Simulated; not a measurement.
Crystal: LaGe3Ir.

```
CELL_PARAMETERS angstrom
-2.22362 2.22362 5.05176
2.22362 -2.22362 5.05176
2.22362 2.22362 -5.05176
ATOMIC_POSITIONS crystal
Ir 0.23877 0.23877 0.00000
La 0.57853 0.57853 0.00000
Ge 0.00049 0.00049 0.00000
Ge 0.84263 0.34263 0.50000
Ge 0.34263 0.84263 0.50000
```

The cell is a database's computed one.

```yaml
Program: an electronic-structure code
Task: relaxation of cell and atoms
Functional: PBEsol
Potentials_or_basis: built-in PAW
Cutoff: "420 eV (not typed: the program's choice for these potentials)"
k_mesh: 8 × 8 × 8
Occupations: fermi-dirac, width 0.05 eV
Spin: no spin polarisation
```

At the start: volume 19.98 Å³/atom.

Q: Where does the relaxation end?

A: It ends after 5 steps and the volume is 19.56 Å³/atom (-2.1 %); space group I4mm (No. 107, to 0.05 Å).

The path:
```
step  energy change (eV)  largest force (eV/Å)  volume (Å³)
   1              0.0000                0.0420        99.91
   2             -0.0109                0.0456        96.61
   3             -0.0163                0.0050        97.85
   4             -0.0163                0.0020        97.80
   5             -0.0159                0.0020        97.80
```

Final structure:
```yaml
crystal:
  lattice:
    - [-2.20599, 2.20599, 5.02433]
    - [2.20599, -2.20599, 5.02433]
    - [2.20599, 2.20599, -5.02433]
  atoms:
    - { symbol: Ir, position: [0.23808, 0.23808, 0.00000] }
    - { symbol: La, position: [0.57891, 0.57891, 0.00000] }
    - { symbol: Ge, position: [0.99992, 0.99992, 0.00000] }
    - { symbol: Ge, position: [0.84306, 0.34306, 0.50000] }
    - { symbol: Ge, position: [0.34306, 0.84306, 0.50000] }
```

Caveat: the plane-wave basis is chosen anew once the cell has moved, so the energies of steps on either side of that aren't comparable; the PAW data sets come from PBE, with cores solved anew for the run's functional, which leaves a small shift of forces and pressure.

Timing: a run of the PBEsol cell relaxation behind this (5 atoms in its input) needed 2 min of wall time on one thread of Intel Xeon at 2.3 GHz, with a peak memory of 0.57 GiB. Command: `dft run input.yaml --threads 1 --pin off --max-ram 3584MiB --backend cpu --events-out ev --progress --plain --runs-dir out`. The host was shared, and the program was a development build.
